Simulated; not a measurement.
**MnSe: single point with PBE**

Crystal: MnSe.

```
Se Mn
1.0
     3.85937    0.00000    0.00000
    -1.92968    3.34231    0.00000
     0.00000    0.00000    5.97241
Se Mn
2 2
Cartesian
  0.0000 2.2282 4.4793
  1.9297 1.1141 1.4931
  0.0000 0.0000 2.9862
  0.0000 0.0000 0.0000
```

The cell comes from a database or a generator and needn't be the stable form of this composition.

```
Program             : unnamed code
Task                : single point
Functional          : PBE
Potentials or basis : built-in PAW
Cutoff              : 420 eV (not typed: the program's choice for these potentials)
k mesh              : 8 × 8 × 5
Occupations         : fermi-dirac, width 0.05 eV
Spin                : collinear spin, ferromagnetic start
Starting moments    : [0.0, 0.0, 5.5, 5.5] μB
```

```yaml
Pressure: -0.2 GPa
Band_gap_on_the_k_mesh: none (metal or under the smearing width)
Net_moment: 8.71 μB per cell
Absolute_moment: 8.71 μB per cell
Site_moments: Se +0.07; Mn +3.99 μB
```

Stress tensor (GPa, compression positive):
```
-0.23  0.00  0.00
 0.00 -0.23  0.00
 0.00  0.00 -0.06
```

Levels at points of the mesh, in eV from the Fermi level:
Spin up:
```tsv
k point	band 32	band 33	band 34	band 35	band 36	band 37	band 38	band 39
(0.00, 0.00, 0.00)	-1.64	-1.39	-1.10	0.60	0.60	1.38	2.38	5.64
(0.00, -0.50, 0.00)	-2.50	-2.21	-1.97	-0.33	0.73	3.17	3.57	3.70
```
Spin down:
```
            k point  band 24  band 25  band 26  band 27  band 28  band 29  band 30  band 31
 (0.00, 0.00, 0.00)    -1.50    -1.50    -0.97    -0.81     0.21     0.21     0.36     0.36
(0.00, -0.50, 0.00)    -3.63    -3.25    -3.22    -0.93     0.90     0.92     0.99     1.07
```

Wall time 10 s on 2 threads of Intel(R) Xeon(R) Processor @ 2.70GHz (shared host), peak memory 0.51 GiB.

Caveat: the magnetic or orbital state may not be the lowest; semilocal functionals often make such compounds metallic where correlation or magnetic order opens a gap, which also shifts bond lengths; only a ferromagnetic start was run, and an antiferromagnetic order may lie lower in energy. With open d or f shells a metallic result of PBE can be an artefact of self-interaction; +U or a hybrid may open a gap.
